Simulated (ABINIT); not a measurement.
## PtS in ABINIT: the effect of functional

PtS:

```
Pt S
1.0
     3.49446    0.00000    0.00000
     0.00000    3.49446    0.00000
     0.00000    0.00000    6.11629
Pt S
2 2
Direct
  0.00000 0.50000 0.00000
  0.50000 0.00000 0.50000
  0.00000 0.00000 0.25000
  0.00000 0.00000 0.75000
```

The cell comes from a database or a generator and needn't be the stable form of this composition.

Alike in all runs:

```yaml
Program: ABINIT 10.8.3 (patched build)
Task: band structure
k_mesh: 8 × 8 × 5
Occupations: fermi-dirac, width 0.05 eV
Spin: no spin polarisation
```

```tsv
functional	potentials or basis	cutoff	gap on the mesh (eV)	pressure (GPa)
LDA	JTH PAW LDA v2.0	544 eV	0.26	-5.5
PBEsol	JTH PAW PBE v2.0	544 eV	?	?
r2SCAN	JTH PAW PBE v2.0	653 eV	0.64	0.7
```

Problem. What does the run with functional PBEsol give?

Solution. gap on the mesh 0.29 eV; pressure -1.8 GPa.

Caveats: spin-orbit coupling is left out, which moves the levels of the heavy elements; the atomic spheres overlap; the PAW data sets were made with another functional, which shifts forces and pressure a little (some runs).

Runs at the PBE level aren't shown here.

Wall-clock times with 4 atoms in the input: LDA band structure, 2.1 min; PBEsol band structure, 2.3 min; r2SCAN band structure, 7.7 min. They ran on one thread of Intel Xeon 6975P-C (Granite Rapids). Launch command: `abinit run.abi > log 2>&1`. The times give a sense of scale, and aren't a controlled comparison. The hosts were shared with other jobs.
